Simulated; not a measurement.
TiAu:

```
CELL_PARAMETERS angstrom
4.61507 0.00000 0.00000
0.00000 2.95519 0.00000
0.00000 0.00000 4.94751
ATOMIC_POSITIONS crystal
Au 0.75000 0.50000 0.67589
Au 0.25000 0.50000 0.32411
Ti 0.75000 0.00000 0.17981
Ti 0.25000 0.00000 0.82019
```

The cell is a database's computed one.

Base run:

- Program: an electronic-structure code
- Functional: r2SCAN
- Potentials or basis: built-in PAW
- Cutoff: 500 eV (not typed: the program's choice for these potentials)
- k mesh: 6 × 9 × 6
- Occupations: fermi-dirac, width 0.05 eV
- Spin: no spin polarisation

Its results: band gap on the k mesh none (metal or under the smearing width); pressure -2.5 GPa; largest force 0.361 eV/Å.

**Question.** The run is repeated on the same cell with these changes: spin from no spin polarisation to spin-orbit coupling, no magnetisation; potential files from those of the base run to others of the same set. What comes out?

**Answer.** Band gap on the k mesh none (metal or under the smearing width); pressure -3.5 GPa; largest force 0.380 eV/Å.

Caveats: the PAW data sets come from PBE, with cores solved anew for the run's functional, which leaves a small shift of forces and pressure; spin-orbit coupling is left out, which moves the levels of the heavy elements (some runs).

Wall-clock times with 4 atoms in the input: r2SCAN band structure, 13 s; r2SCAN band structure with spin-orbit coupling, 81 s. They ran on 2 threads of Intel Xeon 6975P-C (Granite Rapids). The times give a sense of scale, and aren't a controlled comparison. The hosts were shared, and the program was a development build.
